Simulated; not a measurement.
## NbP2: a faulty run and its cure

Intended: NbP2, r2SCAN, plane waves and PAW. The input:

```yaml
crystal:
  lattice:
    - [4.4440017392, -1.6518649596, 0.0]
    - [4.4440017392, 1.6518649596, 0.0]
    - [-3.6822424675, 0.0, 6.6228937678]
  atoms:
    - { symbol: Nb, position: [0.86732328, 0.86732328, 0.47360953] }
    - { symbol: Nb, position: [0.15985019, 0.15985019, 0.20116656] }
    - { symbol: P, position: [0.59729157, 0.59729157, 0.90151873] }
    - { symbol: P, position: [0.40270843, 0.40270843, 0.09848127] }
    - { symbol: P, position: [0.13267672, 0.13267672, 0.52639047] }
    - { symbol: P, position: [0.84014981, 0.84014981, 0.79883344] }
basis:
  ecutwfc: 500
kpoints:
  mp_grid: { grid: [12, 12, 6] }
hamiltonian:
  xc: r2scan
scf:
  occupations: { method: gaussian, width: 0.1 }
  max_iter: 72
output:
  forces: true
  stress: true
  eigenvalues: true
```

Command:

```bash
dft run input.yaml --threads 1 --pin off --max-ram 2560MiB --backend cpu --events-out ev --progress --plain --runs-dir out
```

From the log (HF is the Harris–Foulkes energy, dr2 the density residual in eV):

```text
Pseudopotential: Nb, paw, valence charge 13, recommended cutoff 500 eV (meta_gga)
Pseudopotential: P, paw, valence charge 5, recommended cutoff 500 eV (meta_gga)
Crystal: 6 atoms, lattice volume = 97.236 Å³
Basis set: ecut = 500 eV, 2473 PW (Γ), exchange–correlation on 144×144×240 points (64 copies of the dense FFT grid, shifted against one another)
Bands: 29, of which v1, the nominal top of the filled ones, is band 23 counted from 1 (22 counted from 0)
Symmetry: 2 space group operations
Space group: Cm (ITA 8), of the structure as read, at distance tolerance 4.6e-5 Å
k-points: 242 of 864 (time reversal used)
PAW frozen core: Nb, regenerated for the run's functional (the file was generated under x = pbe(κ = 0.804, μ = 0.2195), c = pbe(β = 0.0667))
PAW frozen core: P, regenerated for the run's functional (the file was generated under x = pbe(κ = 0.804, μ = 0.2195), c = pbe(β = 0.0667))
Initial density: superposition of atomic densities, corrected by the library's trained network
SCF iter   1: HF=-12162.372883 eV  Δρ=9.96e-3  dr2=1.11e-1  dr2_τ=6.73e-2
SCF iter   2: HF=-12162.443915 eV  Δρ=5.77e-3  dr2=2.34e-2  dr2_τ=3.67e-3
SCF iter   3: HF=-12162.448145 eV  Δρ=2.85e-3  dr2=6.45e-3  dr2_τ=5.39e-4
SCF iter   4: HF=-12162.449919 eV  Δρ=4.63e-4  dr2=2.37e-4  dr2_τ=2.05e-5
SCF iter   5: HF=-12162.450054 eV  Δρ=1.34e-4  dr2=2.57e-5  dr2_τ=1.42e-6
SCF iter   6: HF=-12162.450033 eV  Δρ=3.93e-5  dr2=2.90e-6  dr2_τ=1.71e-7
SCF iter   7: HF=-12162.450034 eV  Δρ=1.65e-5  dr2=5.53e-7  dr2_τ=4.36e-8
SCF iter   8: F=-12162.450034 eV  HF=-12162.450034 eV  Δρ=4.67e-6  dr2=2.83e-8  dr2_τ=2.36e-9
SCF 1 converged in 8 iterations: F = -12162.450034 eV  dr2 = 2.83e-8
SCF converged after 8 iterations
Free energy (F): -12162.450034 eV
E sigma→0 (E₀):  -12162.442327 eV
Entropy (-TS):   -0.015414 eV (-2.569 meV/atom)
Fermi energy:    13.164873 eV
--- Forces (eV/Å), atoms counted from 1 ---
  atom   1  Nb    -3.20449676     0.00000000     2.76467407
  atom   2  Nb    -0.81559443     0.00000000    -4.21678056
  atom   3  P      0.19768782     0.00000000    -0.53643101
  atom   4  P     -0.31421681     0.00000000     1.09454383
  atom   5  P      4.78954731     0.00000000     0.33961114
  atom   6  P     -0.65299650     0.00000000     0.55440998
--- Stress (GPa, compression-positive) ---
        8.597323       0.000000      11.437434
        0.000000       4.819893       0.000000
       11.437434       0.000000       5.823891
  P = ⅓ Tr σ = 6.4137 GPa (64.137 kbar)
```

Problem. What is the cause?
A. An atom left out of the cell, with fixed occupations
B. Fixed occupations on a metal
C. Starting moments without spin polarisation
D. Two atoms' positions swapped
E. A Hubbard U on a shell that the atom lacks

Solution. D. Two unlike atoms sit on each other's sites. The cure is the atoms on their own sites.

Mended input, as a difference (which also takes the iteration limit of the reference run):

```diff
 crystal:
   atoms:
-    - { symbol: Nb, position: [0.86732328, 0.86732328, 0.47360953] }
+    - { symbol: Nb, position: [0.84014981, 0.84014981, 0.79883344] }
-    - { symbol: P, position: [0.84014981, 0.84014981, 0.79883344] }
+    - { symbol: P, position: [0.86732328, 0.86732328, 0.47360953] }
 scf:
-  max_iter: 72
```

Result of the mended run: no gap, a largest force of 0.102 eV/Å. The faulty run's energy lay 1.02 eV per atom higher.

The mended run took 2.8 min on 1 thread of Intel(R) Xeon(R) Processor @ 2.50GHz (Skylake/Cascade Lake), with other jobs on the host, peak memory 1.1 GiB.